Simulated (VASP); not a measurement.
# Ga2AsP in VASP: work function with PBE

Aim: the work function of Ga2AsP with PBE.

Everything below comes from runs of VASP 6.6.1. Logs are shortened: lines on timing, memory, paths and dates and some standing lists are left out, and cuts for length are marked.

## 1. The cell of the first run

The cell holds a slab with vacuum, 8 atoms: a = 3.930 Å, b = 3.930 Å, c = 25.476 Å, α = 90.00°, β = 90.00°, γ = 120.00°.

## 2. Work function, PBE (the (0 0 1) slab of Ga2AsP, cut from the database cell, not relaxed)

INCAR

```
PREC = Accurate
ENCUT = 520
EDIFF = 1E-6
ISMEAR = 0
SIGMA = 0.05
LREAL = F
LASPH = T
NELM = 60
ALGO = Fast
ISIF = 2
LWAVE = F
LCHARG = T
LDIPOL = T
IDIPOL = 3
DIPOL = 0.5 0.5 0.501
GGA = PE
LELF = T
LVHAR = T
LVACPOTAV = T
```

KPOINTS

```
Automatic mesh
0
Gamma
  8 8 1
```

POSCAR

```
Ga2AsP
1.0
    3.9302188760      0.0000000000      0.0000000000
   -1.9651094381      3.4036693891      0.0000000000
    0.0000000000      0.0000000000     25.4756316078
Ga As P
4 2 2
Direct
    0.3333333333      0.6666666667      0.2943989816
    0.6666666667      0.3333333333      0.4240776737
    0.0000000000      0.0000000000      0.5462971473
    0.3333333333      0.6666666667      0.6759758394
    0.6666666667      0.3333333333      0.3278189939
    0.3333333333      0.6666666667      0.5797171596
    0.0000000000      0.0000000000      0.4537028527
    0.6666666667      0.3333333333      0.7056010184
```

Potentials or basis: VASP PAW PBE potentials, release 64 (Ga_d, As, P).

The run is started by

```bash
> cat potpaw_PBE.64/Ga_d/POTCAR potpaw_PBE.64/As/POTCAR potpaw_PBE.64/P/POTCAR > POTCAR
> mpirun -np 1 vasp_std > vasp.out
```

OUTCAR:

```text
PREC = Accurate
   ENCUT = 520
   EDIFF = 1E-6
   ISMEAR = 0
   LREAL = F
   LASPH = T
   NELM = 60
   ISIF = 2
   GGA = PE

 ion  position               nearest neighbor table
   1  0.333  0.667  0.294-   5 2.42   5 2.42   5 2.42
   2  0.667  0.333  0.424-   7 2.39   7 2.39   7 2.39   5 2.45
   3  0.000  0.000  0.546-   7 2.36   6 2.42   6 2.42   6 2.42
   4  0.333  0.667  0.676-   8 2.39   8 2.39   8 2.39   6 2.45
   5  0.667  0.333  0.328-   1 2.42   1 2.42   1 2.42   2 2.45
   6  0.333  0.667  0.580-   3 2.42   3 2.42   3 2.42   4 2.45
   7  0.000  0.000  0.454-   3 2.36   2 2.39   2 2.39   2 2.39
   8  0.667  0.333  0.706-   4 2.39   4 2.39   4 2.39

  LATTYP: Found a hexagonal cell.
 ALAT       =     3.9302188760
 C/A-ratio  =     6.4819880041

  Lattice vectors:

 A1 = (   3.9302188760,   0.0000000000,   0.0000000000)
 A2 = (  -1.9651094381,   3.4036693891,   0.0000000000)
 A3 = (   0.0000000000,   0.0000000000,  25.4756316078)

Analysis of symmetry for initial positions (statically):
=====================================================================
 Subroutine PRICEL returns:
 Original cell was already a primitive cell.

 Routine SETGRP: Setting up the symmetry group for a
 hexagonal supercell.

 Subroutine GETGRP returns: Found  6 space group operations
 (whereof  6 operations were pure point group operations)
 out of a pool of 24 trial point group operations.

The static configuration has the point symmetry C_3v.

Analysis of symmetry for dynamics (positions and initial velocities):
=====================================================================
 Subroutine PRICEL returns:
 Original cell was already a primitive cell.

 Routine SETGRP: Setting up the symmetry group for a
 hexagonal supercell.

 Subroutine GETGRP returns: Found  6 space group operations
 (whereof  6 operations were pure point group operations)
 out of a pool of 24 trial point group operations.

The dynamic configuration has the point symmetry C_3v.

 Subroutine INISYM returns: Found  6 space group operations
 (whereof  6 operations are pure point group operations),
 and found     1 'primitive' translations

[... 96 lines left out ...]
   NFREE  =      0    steps in history (QN), initial steepest desc. (CG)
   ISIF   =      2    stress and relaxation
   ISYM   =      2    0-nonsym 1-usesym 2-fastsym
   POTIM  = 0.5000    time-step for ionic-motion
   TEBEG  =    0.0;   TEEND  =   0.0 temperature during run
   PSTRESS=    0.0 pullay stress
   NELECT =      72.0000    total number of electrons
   NUPDOWN=      -1.0000    fix difference up-down
   EMIN   =  10.00;   EMAX   =-10.00  energy-range for DOS
   EFERMI =   0.00;   METHOD = LEGACY
   ISMEAR =     0;   SIGMA  =   0.05  broadening in eV -4-tet -1-fermi 0-gaus
   EFERMI_NEDOS =   21; number of points for ismear=-14 and -15
   IALGO  =     68    algorithm
   IMIX   =      4    mixing-type and parameters
     AMIX     =   0.40;   BMIX     =  1.00
     AMIX_MAG =   1.60;   BMIX_MAG =  1.00
  volume/ion in A,a.u.               =      42.60       287.47
  Fermi-wavevector in a.u.,A,eV,Ry     =   0.975040  1.842559 12.935112  0.950704
  Thomas-Fermi vector in A             =   2.105548
   LORBIT       =      0    0 simple, 1 ext, 2 COOP (PROOUT), +10 PAW based schemes
   GGA     = PE    functional components
   LHFCALC =     F    Hartree Fock is set to
   AEXX    =    0.0000 exact exchange contribution
   IVDW    =     0    specifies the selected vdW correction
   LEPSILON=     F    determine dielectric tensor
   LRPA    =     F    only Hartree local field effects (RPA)
 non-spin polarized calculation
 RMM-DIIS sequential band-by-band and
 Gauss-broadening in eV      SIGMA  =   0.05
  energy-cutoff  :      520.00
  volume of cell :      340.79
 maximum number of plane-waves:      9245
 NGX is ok and might be reduce to    30
   NGX = 15   NGY = 15   NGZ = 95

 number of electron      72.0000039 magnetization

 dipolmoment           0.000000      0.000000      0.169059 electrons x Angstroem

 Free energy of the ion-electron system (eV)
  ---------------------------------------------------
  ext. energy  EPLUGINS =         0.00000000
  ---------------------------------------------------
  free energy    TOTEN  =       -32.37060627 eV

  energy without entropy =      -32.35774113  energy(sigma->0) =      -32.36417370

 E-fermi :  -0.2106     XC(G=0):  -5.4729

 val. band max:       -0.2405616871   @ k =   0.1250   0.1250   0.0000
 cond. band min:      -0.2104941073   @ k =   0.1250   0.0000   0.0000
 fundamental gap:      0.0300675798
 Fermi energy:        -0.2106323349

 k-point     1 :       0.0000    0.0000    0.0000
  band No.  band energies     occupation
      1     -15.5786      2.00000
      2     -15.5287      2.00000
      3     -15.5012      2.00000
      4     -15.5012      2.00000
      5     -15.4621      2.00000
      6     -15.4621      2.00000
[... 449 lines left out ...]
     42       4.1501      0.00000
     43       4.5107      0.00000

------------------------ aborting loop because EDIFF is reached ----------------------------------------

  FORCE on cell =-STRESS in cart. coord.  units (eV):
  Direction    XX          YY          ZZ          XY          YZ          ZX
  --------------------------------------------------------------------------------------
  -------------------------------------------------------------------------------------
  Total        1.9941123      1.9941123      4.3808426     -0.0000000      0.0000000      0.0000000
  in kB        9.3749969      9.3749969     20.5958238     -0.0000000      0.0000000      0.0000000
  external PRESSURE =      13.1152725 kB  Pullay stress =       0.0000000 kB

 VOLUME and BASIS-vectors are now :
 -----------------------------------------------------------------------------
  energy-cutoff  :      520.00
  volume of cell :      340.79
      direct lattice vectors                 reciprocal lattice vectors
     3.930218876  0.000000000  0.000000000     0.254438756  0.146900284  0.000000000
    -1.965109438  3.403669389  0.000000000     0.000000000  0.293800568  0.000000000
     0.000000000  0.000000000 25.475631608     0.000000000  0.000000000  0.039253198

 POSITION                                       TOTAL-FORCE (eV/Angst)
 -----------------------------------------------------------------------------------
     -0.00000      2.26911      7.50000        -0.000000     -0.000000     -0.020379
      1.96511      1.13456     10.80365         0.000000      0.000000      0.567909
      0.00000      0.00000     13.91726         0.000000      0.000000      0.219311
     -0.00000      2.26911     17.22091         0.000000     -0.000000      0.803318
      1.96511      1.13456      8.35140        -0.000000      0.000000     -0.620726
     -0.00000      2.26911     14.76866        -0.000000      0.000000     -0.389930
      0.00000      0.00000     11.55837        -0.000000      0.000000     -0.391265
      1.96511      1.13456     17.97563        -0.000000      0.000000     -0.168239
 -----------------------------------------------------------------------------------
    total drift:                                0.000006     -0.000002     -0.001756

  FREE ENERGIE OF THE ION-ELECTRON SYSTEM (eV)
  ---------------------------------------------------
  free  energy   TOTEN  =       -32.3706062651 eV

  energy  without entropy=      -32.3577411350  energy(sigma->0) =      -32.36417370

 vacuum level on the upper side and lower side of the slab         5.828         3.540
```

Wall time 9 min (1 thread of AMD EPYC 7R43 (Zen 3), shared host); peak memory 0.43 GiB.

What came out:

- Free energy: -32.3706 eV
- Largest force: 0.803 eV/Å
- Band gap on the k mesh: none (metal or under the smearing width)
- Work function of the upper face: 6.04 eV
- Work function of the lower face: 3.75 eV

Forces in eV/Å, atoms in the order of the input:
```
Ga   0.000  0.000 -0.020
Ga   0.000  0.000  0.568
Ga   0.000  0.000  0.219
Ga   0.000  0.000  0.803
As   0.000  0.000 -0.621
As   0.000  0.000 -0.390
P    0.000  0.000 -0.391
P    0.000  0.000 -0.168
```
